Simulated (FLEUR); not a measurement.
# ZrC (Fm-3m) in FLEUR: a series of runs, part 4 of 4

FLEUR MaX-R8.1 (later development tree). Earlier steps stand in the parts before.

### Step 6. Density of states, PBEsol+U (atoms moved at random)

inp.xml reads:

```xml
<?xml version="1.0" encoding="UTF-8" standalone="no"?>
<fleurInput fleurInputVersion="0.39">
   <comment>
      ZrC                                                                                                 
   </comment>
   <calculationSetup>
      <cutoffs Kmax="4.38" Gmax="13.6" GmaxXC="13.6" numbands="0"/>
      <scfLoop itmax="60" minDistance="0.001" maxIterBroyd="50" imix="Anderson" alpha="0.05" precondParam="0.0" spinf="2.0" sdNocoIR="T"/>
      <coreElectrons ctail="T" frcor="F" kcrel="0" coretail_lmax="0"/>
      <xcFunctional name="PBEs" relativisticCorrections="F"/>
      <magnetism jspins="1"/>
      <soc l_soc="F" theta="0.0" phi="0.0" spav="F"/>
      <expertModes spex="0" secvar="F"/>
      <geometryOptimization l_f="F" forcealpha="1.0" forcemix="BFGS" epsdisp="0.00001" epsforce="0.00001"/>
      <ldaU l_linMix="F" mixParam="0.05" spinf="1.0"/>
   </calculationSetup>
   <cell>
      <bzIntegration valenceElectrons="16.0" mode="hist" fermiSmearingEnergy="0.00073499">
         <kPointListSelection listName="default-1"/>
         <!-- k-points included here -->
         <xi:include xmlns:xi="http://www.w3.org/2001/XInclude" href="kpts.xml"> </xi:include>
      </bzIntegration>
      <!-- symmetry operations included here -->
      <xi:include xmlns:xi="http://www.w3.org/2001/XInclude" href="sym.xml"> </xi:include>
      <bulkLattice scale="1.0">
         <bravaisMatrix>
            <row-1>    0.0000000000000000     4.4692022846790005     4.4692022846790005</row-1>
[... 31 lines left out ...]
         <energyParameters s="2" p="2" d="3" f="4"/>
         <lo type="SCLO" l="0" n="2" eDeriv="2"/>
         <lo type="SCLO" l="1" n="2" eDeriv="2"/>
         <lo type="SCLO" l="2" n="3" eDeriv="2"/>
      </species>
   </atomSpecies>
   <atomGroups>
      <atomGroup species="Zirconium (Zr)">
         <relPos label="                   1">-.4980420000 .4953730000 .4895850000</relPos>
         <force calculate="T" relaxXYZ="TTT"/>
      </atomGroup>
      <atomGroup species="Carbon (C)">
         <relPos label="                   2">.0072380000 -.0109210000 -.0234720000</relPos>
         <force calculate="T" relaxXYZ="TTT"/>
      </atomGroup>
   </atomGroups>
   <output dos="F" band="F" slice="F">
      <checks vchk="F" cdinf="F"/>
      <bandDOS minEnergy="-.5*Htr" maxEnergy="0.5*Htr" sigma="0.015" storeEVData="T"/>
      <vacuumDOS vacdos="F" integ="F" star="F" nstars="0" locx1="0.0" locy1="0.0" locx2="0.0" locy2="0.0" nstm="0" tworkf="0.0"/>
      <unfoldingBand unfoldBand="F" supercellX="1" supercellY="1" supercellZ="1"/>
      <plotting iplot="0" polar="F">
         <plot TwoD="T" vec1="  1.0  0.0  0.0" vec2="  0.0  1.0  0.0" vec3="  0.0  0.0  1.0" zero="  0.0  0.0  0.0" file="plot"/>
      </plotting>
      <chargeDensitySlicing numkpt="0" minEigenval="0.0" maxEigenval="0.0" nnne="0" pallst="F"/>
      <specialOutput eonly="F"/>
      <moessbauerParams electricFieldGradient="T" isomerShift="T" coreHyperfine="T" valenceHyperfine="T"/>
      <magneticCircularDichroism mcd="F" energyLo="-10.0" energyUp="0.0"/>
   </output>
  <!-- We include the file relax.xml here to enable relaxations (see documentation) -->
  <xi:include xmlns:xi="http://www.w3.org/2001/XInclude" href="relax.xml"> <xi:fallback/> </xi:include>
</fleurInput>
```

crystal.txt reads:

```
ZrC
&input cartesian=F /
0.0000000000  2.3650000000  2.3650000000
2.3650000000  0.0000000000  2.3650000000
2.3650000000  2.3650000000  0.0000000000
1.8897261246
1.0 1.0 1.0

2
40 0.5019580000  0.4953730000  0.4895850000
6 0.0072380000  -0.0109210000  -0.0234720000

&kpt div1=2 div2=2 div3=2 gamma=T /
```

inp.xml (dos) reads:

```
<?xml version="1.0" encoding="UTF-8" standalone="no"?>
<fleurInput fleurInputVersion="0.39">
   <comment>
      ZrC                                                                                                 
   </comment>
   <calculationSetup>
      <cutoffs Kmax="4.38" Gmax="13.6" GmaxXC="13.6" numbands="0"/>
      <scfLoop itmax="60" minDistance="0.001" maxIterBroyd="50" imix="Anderson" alpha="0.05" precondParam="0.0" spinf="2.0" sdNocoIR="T"/>
      <coreElectrons ctail="T" frcor="F" kcrel="0" coretail_lmax="0"/>
      <xcFunctional name="PBEs" relativisticCorrections="F"/>
      <magnetism jspins="1"/>
      <soc l_soc="F" theta="0.0" phi="0.0" spav="F"/>
      <expertModes spex="0" secvar="F"/>
      <geometryOptimization l_f="F" forcealpha="1.0" forcemix="BFGS" epsdisp="0.00001" epsforce="0.00001"/>
      <ldaU l_linMix="F" mixParam="0.05" spinf="1.0"/>
   </calculationSetup>
   <cell>
      <bzIntegration valenceElectrons="16.0" mode="hist" fermiSmearingEnergy="0.00073499">
         <kPointListSelection listName="default-1"/>
         <!-- k-points included here -->
         <xi:include xmlns:xi="http://www.w3.org/2001/XInclude" href="kpts.xml"> </xi:include>
      </bzIntegration>
      <!-- symmetry operations included here -->
      <xi:include xmlns:xi="http://www.w3.org/2001/XInclude" href="sym.xml"> </xi:include>
      <bulkLattice scale="1.0">
[... 31 lines left out ...]
            <stateOccupation state="(2p3/2)" spinUp="0.666667" spinDown="0.666667"/>
         </electronConfig>
         <energyParameters s="2" p="2" d="3" f="4"/>
         <lo type="SCLO" l="0" n="2" eDeriv="2"/>
         <lo type="SCLO" l="1" n="2" eDeriv="2"/>
         <lo type="SCLO" l="2" n="3" eDeriv="2"/>
      </species>
   </atomSpecies>
   <atomGroups>
      <atomGroup species="Zirconium (Zr)">
         <relPos label="                   1">-.4980420000 .4953730000 .4895850000</relPos>
         <force calculate="T" relaxXYZ="TTT"/>
      </atomGroup>
      <atomGroup species="Carbon (C)">
         <relPos label="                   2">.0072380000 -.0109210000 -.0234720000</relPos>
         <force calculate="T" relaxXYZ="TTT"/>
      </atomGroup>
   </atomGroups>
   <output dos="T" band="F" slice="F">
      <checks vchk="F" cdinf="F"/>
      <bandDOS minEnergy="-0.8*Htr" maxEnergy="0.5*Htr" sigma="0.005" storeEVData="T"/>
      <vacuumDOS vacdos="F" integ="F" star="F" nstars="0" locx1="0.0" locy1="0.0" locx2="0.0" locy2="0.0" nstm="0" tworkf="0.0"/>
      <unfoldingBand unfoldBand="F" supercellX="1" supercellY="1" supercellZ="1"/>
      <plotting iplot="0" polar="F">
         <plot TwoD="T" vec1="  1.0  0.0  0.0" vec2="  0.0  1.0  0.0" vec3="  0.0  0.0  1.0" zero="  0.0  0.0  0.0" file="plot"/>
      </plotting>
      <chargeDensitySlicing numkpt="0" minEigenval="0.0" maxEigenval="0.0" nnne="0" pallst="F"/>
      <specialOutput eonly="F"/>
      <moessbauerParams electricFieldGradient="T" isomerShift="T" coreHyperfine="T" valenceHyperfine="T"/>
      <magneticCircularDichroism mcd="F" energyLo="-10.0" energyUp="0.0"/>
   </output>
  <!-- We include the file relax.xml here to enable relaxations (see documentation) -->
  <xi:include xmlns:xi="http://www.w3.org/2001/XInclude" href="relax.xml"> <xi:fallback/> </xi:include>
</fleurInput>
```

Potentials or basis: all-electron, FLAPW.

Run with:

```
$ inpgen -f crystal.txt -profile fastHighL
$ # inp.xml edited to the form shown
$ fleur_MPI
$ fleur_MPI   # second run, on inp.xml (dos)
```

What it wrote:

```text
Welcome to FLEUR        (www.flapw.de)
      MaX-Release 8.1          (www.max-centre.eu)

 ========== k-point set info ==========
 Selected k-point list: default-1
 k-point list type: mesh
 2 x 2 x 2
 Number of k points: 8

 ------------Calculation Setup---------------------------
 Number of MPI-tasks      :            1
 Number of PE/node        :            1
 Number of OMP-threads    :            1
 Most efficient MPI parallelization for:
           1           2           4           8
 Additional eigenvalue parallelization possible
 Number of basis functions:          322
 Approximate size of matrices (H+S) per k-point:         0.003 GB
 --------------------------------------------------------
 no density matrix found ... skipping LDA+U
 Reset of history
 Iteration:     1   Distance:      18.13374727 me/bohr^3
 Iteration:     2   Distance:      15.70956745 me/bohr^3
 Iteration:     3   Distance:      13.70375547 me/bohr^3
 Iteration:     4   Distance:       6.14491919 me/bohr^3
 Iteration:     5   Distance:       3.71244699 me/bohr^3
 Iteration:     6   Distance:       1.03060880 me/bohr^3
 Iteration:     7   Distance:       0.20607668 me/bohr^3
 Iteration:     8   Distance:       0.16590491 me/bohr^3
 Iteration:     9   Distance:       0.01818830 me/bohr^3
 Iteration:    10   Distance:       0.02186808 me/bohr^3
 Iteration:    11   Distance:       0.00325794 me/bohr^3
 Iteration:    12   Distance:       0.00056344 me/bohr^3

 ********************************************************************
 Run finished successfully
 Stop message:
   all done
 ********************************************************************
```

output (dos):

```text
Welcome to FLEUR        (www.flapw.de)
      MaX-Release 8.1          (www.max-centre.eu)

 ========== k-point set info ==========
 Selected k-point list: default-1
 k-point list type: mesh
 2 x 2 x 2
 Number of k points: 8

 ------------Calculation Setup---------------------------
 Number of MPI-tasks      :            1
 Number of PE/node        :            1
 Number of OMP-threads    :            1
 Most efficient MPI parallelization for:
           1           2           4           8
 Additional eigenvalue parallelization possible
 Number of basis functions:          322
 Approximate size of matrices (H+S) per k-point:         0.003 GB
 --------------------------------------------------------
Local.1               Total                INT                  Sym                  MT:1s                MT:1p                MT:1d                MT:1f                MT:2s                MT:2p                MT:2d                MT:2f
 done:Local.1

 Note: DOS data (together with different weights) is also stored in the banddos.hdf file.
       A convenient way of extracting and plotting the data from that file is by making use of the

 ********************************************************************
 Run finished successfully
 Stop message:
   Charge density postprocessing done.
 ********************************************************************
```

out.xml (last iteration):

```text
<iteration numberForCurrentRun="   12" overallNumber="   12">
         <energyParameters units="Htr">
            <atomicEP atomType="1" spin="1" branch="5s" branchLowest="-1.27" branchHighest="2.70" value="0.2957104774"/>
            <atomicEP atomType="1" spin="1" branch="5p" branchLowest="-0.39" branchHighest="3.37" value="0.4045005195"/>
            <atomicEP atomType="1" spin="1" branch="4d" branchLowest="-5.75" branchHighest="1.00" value="0.4215953601"/>
            <atomicEP atomType="1" spin="1" branch="4f" branchLowest="-9.99" branchHighest="2.41" value="0.6537348446"/>
            <loAtomicEP atomType="1" spin="1" branch="4s" branchLowest="-14.18" branchHighest="-1.27" value="-1.3356790335"/>
            <loAtomicEP atomType="1" spin="1" branch="4p" branchLowest="-10.99" branchHighest="-0.39" value="-0.5329408316"/>
            <loAtomicEP atomType="1" spin="1" branch="4p" branchLowest="-10.99" branchHighest="-0.39" value="-0.5329408316"/>
            <loAtomicEP atomType="1" spin="1" branch="4f" branchLowest="-9.99" branchHighest="2.41" value="0.6537367516"/>
[... 103 lines left out ...]
               (+0.28270,+0.00000) (-0.00001,+0.00000) (-0.00048,+0.00008) (+0.00001,+0.00000) (+0.06543,+0.00000)
               (-0.00001,+0.00000) (+0.21716,+0.00000) (+0.00000,+0.00000) (-0.00008,+0.00000) (-0.00001,+0.00000)
               (-0.00048,-0.00008) (+0.00000,+0.00000) (+0.34705,+0.00000) (+0.00000,+0.00000) (-0.00048,+0.00008)
               (+0.00001,+0.00000) (-0.00008,+0.00000) (+0.00000,+0.00000) (+0.21716,+0.00000) (+0.00001,+0.00000)
               (+0.06543,+0.00000) (-0.00001,+0.00000) (-0.00048,-0.00008) (+0.00001,+0.00000) (+0.28270,+0.00000)
            </densityMatrixFor>
         </ldaUDensityMatrix>
         <ldaUDensityMatrixConvergence>
            <distance spin="1" distance="0.000025"/>
         </ldaUDensityMatrixConvergence>
         <densityConvergence units="me/bohr^3">
            <chargeDensity spin="1" distance="0.0005634414"/>
         </densityConvergence>
      </iteration>
```

Wall time 17 s (1 thread of Arm Neoverse V2, shared host); peak memory 0.14 GiB.

The run converged, but some of its settings lie outside the range that counts as converged (typed here: k mesh = 2 × 2 × 2; minDistance = 0.001), so its numbers aren't taken as properties of the crystal.

Results:

```yaml
Free_energy: -98915.3707 eV
Valence_electrons_inside_the_program's_atomic_spheres: Zr 9.62; C 2.66 (radii Zr 2.46, C 1.6 bohr)
```

Caveat: the k mesh is coarse (spacing up to 1.15 Å⁻¹), so the values aren't converged; the U is typed as a test and isn't derived for this compound.
